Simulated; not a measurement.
# Ba2NCl: tuning --slots

Aim: find the choice of --slots that runs Ba2NCl fastest, at PBE. This setting moves, with any that are tied to it; all else stays.

Everything below comes from runs of the program. Logs are shortened: lines on timing, memory, paths and dates and some standing lists are left out, and cuts for length are marked.

**1. The structure**

The cell holds a slab with vacuum, 8 atoms: a = 4.132 Å, b = 4.132 Å, c = 27.958 Å, α = 90.00°, β = 90.00°, γ = 120.00°.

**2. With --slots 8**

input.yaml reads:

```yaml
crystal:
  lattice:
    - [4.1322631986, 0.0, 0.0]
    - [-2.0661315993, 3.5786449051, 0.0]
    - [0.0, 0.0, 27.9584231797]
  atoms:
    - { symbol: Ba, position: [0.6666666667, 0.3333333333, 0.2682554718] }
    - { symbol: "N", position: [0.3333333333, 0.6666666667, 0.3214240983] }
    - { symbol: Ba, position: [0.0, 0.0, 0.3745927248] }
    - { symbol: Cl, position: [0.6666666667, 0.3333333333, 0.4581975749] }
    - { symbol: Ba, position: [0.3333333333, 0.6666666667, 0.5418024251] }
    - { symbol: "N", position: [0.0, 0.0, 0.5949710516] }
    - { symbol: Ba, position: [0.6666666667, 0.3333333333, 0.6481396781] }
    - { symbol: Cl, position: [0.3333333334, 0.6666666667, 0.7317445282] }
hamiltonian:
  xc: pbe
  pseudopotentials: { kind: paw }
kpoints:
  mp_grid: { grid: [6, 6, 1] }
scf:
  occupations: { method: methfessel_paxton, width: 0.1 }
output:
  forces: true
  eigenvalues: true
efield:
  axis: 3
  dipole_correction: true
  ramp_width: 0.04
```

Potentials or basis: built-in PAW.

Command:

```
dft run input.yaml --threads 8 --pin off --max-ram 65536MiB --backend cpu --events-out ev --progress --plain --runs-dir out --slots 8
```

It took 4.3 s on 8 threads of Arm Neoverse N1, host not shared; peak memory 0.88 GiB.

Results (log left out):

```
Free energy                     : -26733.5824 eV
Largest force                   : 2.067 eV/Å
Band gap on the k mesh          : none (metal or under the smearing width)
Work function of the upper face : 8.46 eV
Work function of the lower face : 2.91 eV
Dipole across the slab          : -0.454 e·Å
```

**3. With --slots 4**

input.yaml is that of step 2.

Potentials or basis: built-in PAW.

Command:

```
dft run input.yaml --threads 8 --pin off --max-ram 65536MiB --backend cpu --events-out ev --progress --plain --runs-dir out --slots 4
```

Wall time 4.5 s (8 threads of Arm Neoverse N1, host not shared); peak memory 0.73 GiB.

Results (log left out):

* Free energy: -26733.5824 eV
* Largest force: 2.067 eV/Å
* Band gap on the k mesh: none (metal or under the smearing width)
* Work function of the upper face: 8.46 eV
* Work function of the lower face: 2.91 eV
* Dipole across the slab: -0.454 e·Å

**4. With --slots 2**

input.yaml is that of step 3.

Command:

```
dft run input.yaml --threads 8 --pin off --max-ram 65536MiB --backend cpu --events-out ev --progress --plain --runs-dir out --slots 2
```

Run time: 4.9 s. Hardware: 8 threads of Arm Neoverse N1, host not shared; peak memory 0.64 GiB.

The run converged. Its results:

* Free energy: -26733.5824 eV
* Largest force: 2.067 eV/Å
* Band gap on the k mesh: none (metal or under the smearing width)
* Work function of the upper face: 8.46 eV
* Work function of the lower face: 2.91 eV
* Dipole across the slab: -0.454 e·Å

**5. With --slots 1**

input.yaml is that of step 4.

Potentials or basis: built-in PAW.

Command:

```
dft run input.yaml --threads 8 --pin off --max-ram 65536MiB --backend cpu --events-out ev --progress --plain --runs-dir out --slots 1
```

The log of the run:

```text
Warning: RAYON_NUM_THREADS=56 ignored (pool sized by the plan → 8); use --threads N
Engine: dft, aarch64-unknown-linux-gnu
Pseudopotentials: kind: paw
Pseudopotential: Ba, paw, valence charge 10, recommended cutoff 420 eV (normal), Ba.paw
Pseudopotential: N, paw, valence charge 5, recommended cutoff 420 eV (normal), N.paw
Pseudopotential: Cl, paw, valence charge 7, recommended cutoff 420 eV (normal), Cl.paw
Functional definition: PBE
  parameter kappa = 0.804
  parameter beta = 0.06672455060314922
  exchange = pbe_x(kappa = kappa, mu = beta*pi^2/3)
  correlation = pbe_c(beta = beta)
Crystal: 8 atoms, lattice volume = 413.446 Å³
Basis set: ecut = 420 eV, 7989 PW (Γ), exchange–correlation on 60×60×384 points (8 copies of the dense FFT grid, shifted against one another)
Bands: 40, of which v1, the nominal top of the filled ones, is band 32 counted from 1 (31 counted from 0)
Symmetry: 6 space group operations
Space group: P3m1 (ITA 156), of the structure as read, at distance tolerance 7.4e-5 Å
k-points: 7 of 36 (time reversal used)
Non-local potential: Ba, projectors of the file, l = 0: 3, l = 1: 2, l = 2: 2, l = 3: 2
Non-local potential: N, projectors of the file, l = 0: 2, l = 1: 2, l = 2: 1
Non-local potential: Cl, projectors of the file, l = 0: 2, l = 1: 2, l = 2: 2
PAW form: soft (Blöchl's): semilocal exchange-correlation on the pseudo side does not see the compensation charge
PAW one-centre angular grid: Ba, 194 points (default); XC on 64 Gauss nodes
PAW one-centre angular grid: N, 110 points (default); XC on 64 Gauss nodes
PAW one-centre angular grid: Cl, 110 points (default); XC on 64 Gauss nodes
Initial density: superposition of atomic densities (neutral atoms: chi_scale 0, normalization atom), corrected by the library's trained network
Initial wavefunctions: pseudopotential atomic-orbital guess
Functional: x = pbe(κ = 0.804, μ = 0.2195149727645171), c = pbe(β = 0.06672455060314922)
SCF iter   1: F=—  HF=-26733.741893 eV  |F-HF|=—  |Δ(HF+E_count)|=         —  Δρ=4.92e-3  dr2=3.59e0  ethr=1.77e-3  p=-0.358 e·Å  D=-1.57e-1 V/Å  ΔV_dip=4.38 eV  dr2_dipole=3.93e0  V_vac-E_F(+/−)=7.47/3.08 eV  ⟨swp⟩=15.9  Hψ=2130  notcnv=0
efield: sawtooth ramp at fractional position 0.9800 (placed from the atoms, in the widest stretch of the axis that holds none; the zero of the levels goes with the place), width 0.0400; the density the first Hamiltonian is built on has a dipole p = -0.358 e·Å; the dipole correction subtracts the counter field D = -1.57e-1 V/Å, which shifts the + side's vacuum level by +4.38 eV against the − side's; the planar-averaged density in the ramp window peaks in size at 2.7e-5 e/Å³
preconditioner: auto → LDOS  [metal: Δε(μ)=0.073 eV  Ē_g=10.427 eV  σ=0.100 eV  W_gap=0.47  n_scr=70 (ndim 8)  ℏωp=13.7 eV  f_vac=0.401  D(μ)=5.24/eV (n_scr^D=12)  β→1.0]
SCF iter   2: F=—  HF=-26734.081874 eV  |F-HF|=—  |Δ(HF+E_count)|=   3.40e-1  S|Δr|=    0.00e0  Δρ=2.35e-2  dr2=3.56e1  ethr=1.77e-3  p=-0.523 e·Å  D=-2.29e-1 V/Å  ΔV_dip=6.39 eV  dr2_dipole=3.39e1  V_vac-E_F(+/−)=8.83/2.44 eV  ⟨swp⟩=2.9  Hψ=421  notcnv=0  defer=18  recentre
SCF iter   3: F=—  HF=-26733.705811 eV  |F-HF|=—  |Δ(HF+E_count)|=   3.76e-1  S|Δr|=    0.00e0  Δρ=5.44e-3  dr2=8.27e-1  ethr=1.77e-3  p=-0.382 e·Å  D=-1.67e-1 V/Å  ΔV_dip=4.67 eV  dr2_dipole=2.33e-1  V_vac-E_F(+/−)=7.58/2.91 eV  ⟨swp⟩=2.3  Hψ=424  notcnv=0  defer=2
[... 22 lines left out ...]
Free energy (F): -26733.582447 eV
Harris-Foulkes:  -26733.582447 eV  (|F-HF|=6.87e-8)
Internal energy: -26733.574863 eV  (E = F + TS)
E sigma→0 (E₀):  -26733.580551 eV
Entropy (-TS):   -0.007584 eV (-0.948 meV/atom)
Fermi energy:    1.684108 eV
Dipole field:    D = -0.198525 V/Å  (p = -0.453600 e·Å, saw-weighted, corrected)
Work function:   Φ+ = 8.4629 eV   Φ− = 2.9121 eV
Levels:          The Fermi level and band energies are counted from a zero that moves with the ramp; work functions are not
Vacuum region:   at the solve's end the planar-averaged density reaches 3.43e-5 e/Å³ inside the ramp window [0.9442, 0.0558] (bound 1e-5 e/Å³)
--- Per-component energies (eV) ---
  E_band       = -567.886394
  E_kinetic    = 1250.053608
  E_local      = -27094.608027  (includes V_loc(G=0)·N_el)
  E_nonlocal   = 376.950967
  E_hartree    = 13008.474874
  E_xc         = -1007.652691
  E_vxc        = -940.390731  (∫ρ·V_xc dr)
  E_paw        = -22474.609557  (= ΣΔE_a)
  E_vpaw       = -172.722688  (= ΣTr[D̂ρ^β])
  E_aug_tail   = 0.000350  (compensation charges beyond the density's cutoff)
  E_efield     = 0.045025  (sawtooth field / dipole correction)
  E_vefield    = -4.131209  (∫n·V_field dr)
  E_ewald      = 9207.770587
  E_smearing   = -0.007584  (= −TS)
  E_closure    = 0.000000  (closes the sum)
  Σ components = -26733.582447   (vs F -26733.582447, Δ=0.00e0)
--- Forces (eV/Å), atoms counted from 1 ---
  atom   1  Ba    -0.00000000     0.00000000     0.30125599
  atom   2  N     -0.00000000    -0.00000000    -0.43214266
  atom   3  Ba     0.00000000     0.00000000     0.31299660
  atom   4  Cl     0.00000000    -0.00000000    -0.37589333
  atom   5  Ba    -0.00000000     0.00000000     0.77993033
  atom   6  N      0.00000000    -0.00000000    -1.29578050
  atom   7  Ba     0.00000000     0.00000000     2.06746817
  atom   8  Cl     0.00000000    -0.00000000    -1.35773170
  max |Σ_I F_I| component: 1.03e-4 eV/Å
--- Band table (eV; the first three rows and the last of 7) ---
  k-point 0: bands = ["-26.8785", "-26.4880", "-25.4840", "-24.3111", "-15.1492", "-12.9525", "-11.7643", "-11.7643", "-11.5738", "-11.4221", "-11.4054", "-11.4054", "-10.7581", "-10.3828", "-10.3828", "-9.7130", "-9.5431", "-9.2396", "-9.2396", "-8.1052", "-3.5589", "-2.8502", "-2.8502", "-1.0860", "-0.3449", "-0.3449", "0.3216", "0.9758", "1.0486", "1.0486", "1.0613", "1.6938", "1.6938", "2.7946", "3.5498", "3.7203", "3.8378", "3.8378", "4.4902", "4.5785"]
  k-point 1: bands = ["-26.8560", "-26.4705", "-25.4626", "-24.2917", "-15.1117", "-12.9441", "-12.0290", "-11.8239", "-11.6143", "-11.5353", "-11.4410", "-11.4186", "-10.7594", "-10.6050", "-10.4362", "-9.6794", "-9.6334", "-9.2882", "-9.2836", "-8.0576", "-3.5367", "-3.1016", "-2.9001", "-0.7860", "-0.3860", "-0.2442", "0.5506", "0.9034", "1.1447", "1.2990", "1.3997", "1.4160", "1.6426", "2.6073", "3.4066", "3.7945", "4.1069", "4.1839", "4.2675", "4.6226"]
  k-point 2: bands = ["-26.8104", "-26.4352", "-25.4192", "-24.2524", "-15.0411", "-13.0305", "-12.3591", "-11.9372", "-11.8597", "-11.5825", "-11.5176", "-11.5131", "-10.8881", "-10.7109", "-10.5396", "-9.9284", "-9.6282", "-9.3694", "-9.3629", "-8.0724", "-3.5672", "-3.4786", "-3.0028", "-0.6263", "-0.0907", "0.0208", "0.6270", "0.8562", "1.2401", "1.2614", "1.5508", "1.6051", "1.8767", "2.1703", "3.3608", "3.6399", "4.3390", "4.4362", "4.9566", "5.0490"]
  k-point 6: bands = ["-26.7759", "-26.4082", "-25.3863", "-24.2225", "-14.9854", "-13.0186", "-12.4138", "-12.2991", "-11.9726", "-11.6905", "-11.6151", "-11.5350", "-10.9399", "-10.8773", "-10.6260", "-10.1111", "-9.5606", "-9.5367", "-9.4058", "-8.0099", "-3.4961", "-3.4930", "-3.4624", "-0.1354", "-0.0835", "0.1229", "0.8868", "0.8962", "0.8972", "1.5160", "1.5511", "1.5591", "2.6649", "2.7181", "3.4314", "4.0181", "4.1275", "4.6317", "4.6834", "5.1092"]
```

Wall time 6.7 s (8 threads of Arm Neoverse N1, host not shared); peak memory 0.55 GiB.

Results:

```
Free energy                     : -26733.5824 eV
Largest force                   : 2.067 eV/Å
Band gap on the k mesh          : none (metal or under the smearing width)
Work function of the upper face : 8.46 eV
Work function of the lower face : 2.91 eV
Dipole across the slab          : -0.454 e·Å
```

**6. Summary**

```tsv
--slots	energy less the last converged row (meV/atom)	SCF cycles	wall time (s)	peak memory (GiB)
8	0.00	20	4.3	0.88
4	0.00	20	4.5	0.73
2	0.00	20	4.9	0.64
1	0.00	20	6.7	0.55
```

Fastest here: 8 (4.3 s), level within noise with 4, 2; slowest of those that converged: 1 (6.7 s). These are single runs, one after another on one machine, so differences under about a fifth mean little.
